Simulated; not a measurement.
Sensitivity of the gradients in TiO2 with carbon replacing Ti to the input

This input was run with an electronic-structure code:

```yaml
crystal:
  lattice:
    - [-4.54534955, 5.51961944, 4.90919686]
    - [4.54534955, -5.51961944, 4.90919686]
    - [4.54534955, 5.51961944, -4.90919686]
  atoms:
    - { symbol: C, position: [0.711495465, 0.625, 0.586495465] }
    - { symbol: Ti, position: [0.211495465, 0.125, 0.586495465] }
    - { symbol: Ti, position: [0.211495465, 0.625, 0.086495465] }
    - { symbol: Ti, position: [0.711495465, 0.125, 0.086495465] }
    - { symbol: Ti, position: [0.538504535, 0.125, 0.413504535] }
    - { symbol: Ti, position: [0.038504535, 0.625, 0.413504535] }
    - { symbol: Ti, position: [0.038504535, 0.125, 0.913504535] }
    - { symbol: Ti, position: [0.538504535, 0.625, 0.913504535] }
    - { symbol: Ti, position: [0.288504535, 0.375, 0.413504535] }
    - { symbol: Ti, position: [0.788504535, 0.875, 0.413504535] }
    - { symbol: Ti, position: [0.788504535, 0.375, 0.913504535] }
    - { symbol: Ti, position: [0.288504535, 0.875, 0.913504535] }
    - { symbol: Ti, position: [0.461495465, 0.375, 0.086495465] }
    - { symbol: Ti, position: [0.961495465, 0.875, 0.086495465] }
    - { symbol: Ti, position: [0.961495465, 0.375, 0.586495465] }
    - { symbol: Ti, position: [0.461495465, 0.875, 0.586495465] }
    - { symbol: O, position: [0.34981314, 0.40495015, 0.67341237] }
    - { symbol: O, position: [0.84981314, 0.90495015, 0.67341237] }
    - { symbol: O, position: [0.84981314, 0.40495015, 0.17341237] }
    - { symbol: O, position: [0.34981314, 0.90495015, 0.17341237] }
    - { symbol: O, position: [0.90018686, 0.57359923, 0.55513701] }
    - { symbol: O, position: [0.40018686, 0.07359923, 0.55513701] }
    - { symbol: O, position: [0.40018686, 0.57359923, 0.05513701] }
    - { symbol: O, position: [0.90018686, 0.07359923, 0.05513701] }
    - { symbol: O, position: [0.73153778, 0.67640077, 0.82658763] }
    - { symbol: O, position: [0.23153778, 0.17640077, 0.82658763] }
    - { symbol: O, position: [0.23153778, 0.67640077, 0.32658763] }
    - { symbol: O, position: [0.73153778, 0.17640077, 0.32658763] }
    - { symbol: O, position: [0.51846222, 0.34504985, 0.44486299] }
    - { symbol: O, position: [0.01846222, 0.84504985, 0.44486299] }
    - { symbol: O, position: [0.01846222, 0.34504985, 0.94486299] }
    - { symbol: O, position: [0.51846222, 0.84504985, 0.94486299] }
    - { symbol: O, position: [0.48153778, 0.65495015, 0.55513701] }
    - { symbol: O, position: [0.98153778, 0.15495015, 0.55513701] }
    - { symbol: O, position: [0.98153778, 0.65495015, 0.05513701] }
    - { symbol: O, position: [0.48153778, 0.15495015, 0.05513701] }
    - { symbol: O, position: [0.26846222, 0.32359923, 0.17341237] }
    - { symbol: O, position: [0.76846222, 0.82359923, 0.17341237] }
    - { symbol: O, position: [0.76846222, 0.32359923, 0.67341237] }
    - { symbol: O, position: [0.26846222, 0.82359923, 0.67341237] }
    - { symbol: O, position: [0.09981314, 0.42640077, 0.44486299] }
    - { symbol: O, position: [0.59981314, 0.92640077, 0.44486299] }
    - { symbol: O, position: [0.59981314, 0.42640077, 0.94486299] }
    - { symbol: O, position: [0.09981314, 0.92640077, 0.94486299] }
    - { symbol: O, position: [0.65018686, 0.59504985, 0.32658763] }
    - { symbol: O, position: [0.15018686, 0.09504985, 0.32658763] }
    - { symbol: O, position: [0.15018686, 0.59504985, 0.82658763] }
    - { symbol: O, position: [0.65018686, 0.09504985, 0.82658763] }
kpoints:
  mp_grid: { grid: [3, 3, 3] }
scf:
  occupations: { method: fermi_dirac, width: 0.01 }
hamiltonian:
  xc: pbe
  pseudopotentials: { kind: paw, source: jth }
output:
  forces: true
  stress: true
  populations: true
  efg:
    quadrupole_moments_barn: { Ti: 0.247, O: -0.02558 }
    contact_densities: true
```

It converged. Of its output the block on the nuclei alone is shown, without the SCF iterations, energies, forces and stress (one atom of each set, the first 14 sets):

```
--- PAW observables at the nuclei: V_zz in 10²¹ V/m², potentials from the cell's mean, atoms counted from 1 ---
  atom   1  C  V_zz =    +0.379737   η = 0.4451   by run symmetry: allowed
            electrostatic potential = -410.213485 V   contact ρ = 874.525325 e/Å³
  atom   2  Ti V_zz =    +2.963729   η = 0.2471   by run symmetry: allowed   C_q = +17.7007 MHz
            electrostatic potential = -2525.662375 V   contact ρ = 57446.161555 e/Å³
  atom   3  Ti V_zz =    +2.861418   η = 0.2860   by run symmetry: allowed   C_q = +17.0896 MHz
            electrostatic potential = -2525.653726 V   contact ρ = 57446.205903 e/Å³
  atom   4  Ti V_zz =    +2.971715   η = 0.2655   by run symmetry: allowed   C_q = +17.7484 MHz
            electrostatic potential = -2525.724097 V   contact ρ = 57446.165603 e/Å³
  atom   5  Ti V_zz =    +3.598228   η = 0.2580   by run symmetry: allowed   C_q = +21.4902 MHz
            electrostatic potential = -2525.712404 V   contact ρ = 57445.980905 e/Å³
  atom   6  Ti V_zz =    +2.920224   η = 0.4401   by run symmetry: allowed   C_q = +17.4408 MHz
            electrostatic potential = -2525.686640 V   contact ρ = 57446.106408 e/Å³
  atom   9  Ti V_zz =    +2.897375   η = 0.2920   by run symmetry: allowed   C_q = +17.3044 MHz
            electrostatic potential = -2525.673527 V   contact ρ = 57446.192226 e/Å³
  atom  11  Ti V_zz =    +2.891650   η = 0.2780   by run symmetry: allowed   C_q = +17.2702 MHz
            electrostatic potential = -2525.682162 V   contact ρ = 57446.177714 e/Å³
  atom  13  Ti V_zz =    +2.702710   η = 0.2531   by run symmetry: allowed   C_q = +16.1418 MHz
            electrostatic potential = -2525.724459 V   contact ρ = 57446.084072 e/Å³
  atom  14  Ti V_zz =    +2.853189   η = 0.2937   by run symmetry: allowed   C_q = +17.0405 MHz
            electrostatic potential = -2525.652517 V   contact ρ = 57446.201373 e/Å³
  atom  17  O  V_zz =    -2.589000   η = 0.5791   by run symmetry: allowed   C_q = +1.6014 MHz
            electrostatic potential = -624.579911 V   contact ρ = 2161.054524 e/Å³
  atom  18  O  V_zz =   +13.455595   η = 0.3797   by run symmetry: allowed   C_q = -8.3226 MHz
            electrostatic potential = -624.039196 V   contact ρ = 2163.361421 e/Å³
  atom  19  O  V_zz =    -2.638869   η = 0.6466   by run symmetry: allowed   C_q = +1.6322 MHz
            electrostatic potential = -624.641571 V   contact ρ = 2161.014796 e/Å³
  atom  20  O  V_zz =    -2.498768   η = 0.6248   by run symmetry: allowed   C_q = +1.5455 MHz
            electrostatic potential = -624.569428 V   contact ρ = 2161.016746 e/Å³
```

(1) Can these gradients be trusted, and how do they compare with a run on standard settings?

Results:

(1) As results of these settings, within the limits told below. Against the standard input the change is `hamiltonian.pseudopotentials`: {kind: paw} → {kind: paw, source: jth}. A site carries the number of its first atom; V_zz in 10²¹ V/m².

```json
{"site": "C", "V_zz standard": "0.36", "η standard": "0.46", "V_zz here": "0.38", "η here": "0.45"}
{"site": "Ti3", "V_zz standard": "2.70", "η standard": "0.27", "V_zz here": "2.86", "η here": "0.29"}
{"site": "Ti4", "V_zz standard": "2.81", "η standard": "0.25", "V_zz here": "2.97", "η here": "0.27"}
{"site": "Ti5", "V_zz standard": "3.41", "η standard": "0.25", "V_zz here": "3.60", "η here": "0.26"}
{"site": "Ti6", "V_zz standard": "2.77", "η standard": "0.42", "V_zz here": "2.92", "η here": "0.44"}
{"site": "Ti9", "V_zz standard": "2.73", "η standard": "0.27", "V_zz here": "2.90", "η here": "0.29"}
{"site": "Ti11", "V_zz standard": "2.73", "η standard": "0.26", "V_zz here": "2.89", "η here": "0.28"}
{"site": "Ti14", "V_zz standard": "2.69", "η standard": "0.28", "V_zz here": "2.85", "η here": "0.29"}
{"site": "O18", "V_zz standard": "13.47", "η standard": "0.39", "V_zz here": "13.46", "η here": "0.38"}
{"site": "O21", "V_zz standard": "17.53", "η standard": "0.27", "V_zz here": "17.47", "η here": "0.26"}
{"site": "O23", "V_zz standard": "-2.36", "η standard": "0.71", "V_zz here": "-2.26", "η here": "0.71"}
{"site": "O33", "V_zz standard": "8.10", "η standard": "0.53", "V_zz here": "8.11", "η here": "0.50"}
```

The largest change of V_zz is on Ti5, from 3.41 to 3.60. In per cent, |V_zz| changes by +5 to +6 on Ti, -4 to 0 on O (all sites that start above 0.5). The table leaves out 14 of the 26 sites, with |V_zz| up to 2.97; their tensors move by 0.17 at most along any direction. The statements above cover all sites. The cutoff that the program takes moves with it, from 420 to 1380 eV. The changed run reads another set of PAW files. SCF iterations: 11 and 14. New warnings: radial quadrature taken, slots ram shed.

On the reference run: The defect repeats with the cell of 48 atoms, so it feels its images: sites between two images don't show the values beside a lone defect, and zeros or small values of η there can come from the images' arrangement. O and Ti carry a gradient in the pure host already, so the values there aren't the defect's effect alone. With a gap of 0.6 eV on this mesh, small gradients can still move by 0.1 × 10²¹ V/m² or more as the k-mesh gets denser. The neighbours have not yet relaxed around the defect (largest force 2.8 eV/Å), so a real crystal will differ.

Of two timed runs behind this (inputs of 48 atoms), the shorter took 27 s of wall time and the longer 2.9 min, on 4 threads of AMD EPYC 9R45 (Zen 5). Launch command: `dft run input.yaml --threads 4 --pin off --max-ram 8192MiB --backend cpu --events-out ev --progress --plain --runs-dir out`. The machines were shared with other jobs. The program was a development build.
